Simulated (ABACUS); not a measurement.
## YSb under changes of volume

One of the cells (29.647 Å³/atom); the others are scaled copies at fixed shape and fractional positions:

```
CELL_PARAMETERS angstrom
0.00000 3.09500 3.09500
3.09500 0.00000 3.09500
3.09500 3.09500 0.00000
ATOMIC_POSITIONS crystal
Sb 0.00000 0.00000 0.00000
Y 0.50000 0.50000 0.50000
```

| Quantity | Value |
| --- | --- |
| Program | ABACUS 3.10.1 |
| Functional | PBE |
| Potentials or basis | PseudoDojo NC SR 0.4.1 PBE standard |
| Cutoff | 1361 eV |
| Density cutoff | 5442 eV |
| Basis | TZDP LCAO (the cutoffs set its grid) |
| k mesh | 8 × 8 × 8 |
| Occupations | fermi-dirac, width 0.05 eV |
| Spin | no spin polarisation |

```csv
volume (Å³/atom),energy over the lowest point (meV/atom),pressure (GPa)
27.868,?,?
28.461,14.10,3.3
29.054,4.49,1.9
29.647,0.00,0.5
30.240,0.18,-0.6
30.833,4.62,-1.7
31.426,12.94,-2.7
```

Question: What does the run at 27.868 Å³/atom give?

Answer: Energy over the lowest point 29.33 meV/atom; pressure 4.9 GPa.

Worked out: A Birch-Murnaghan fit of order 3 (a polynomial in V^(-2/3)) to the other rows has its minimum at 29.92 Å³/atom with B0 = V·E''(V) = 61 GPa and B' = 3.7. It gives 29.33 meV/atom at 27.868 Å³/atom, against the run's 29.33, and -dE/dV = 4.9 GPa, against 4.9.

Energies are extrapolated to zero smearing.

Caveats: the atomic orbitals were generated for these runs and aren't a published set; the basis of atomic orbitals isn't converged, which shifts pressures, moduli and gaps.

Time and hardware: 7 timed runs behind this (PBE equation of state; inputs of 2 atoms) needed 12 to 15 s of wall time each (median 13 s), on 4 MPI ranks of Intel Xeon at 2.6 GHz (Ice Lake). Launch command: `OMP_NUM_THREADS=1 mpirun -np 4 abacus > log`. The hosts were shared, so the times are rough.
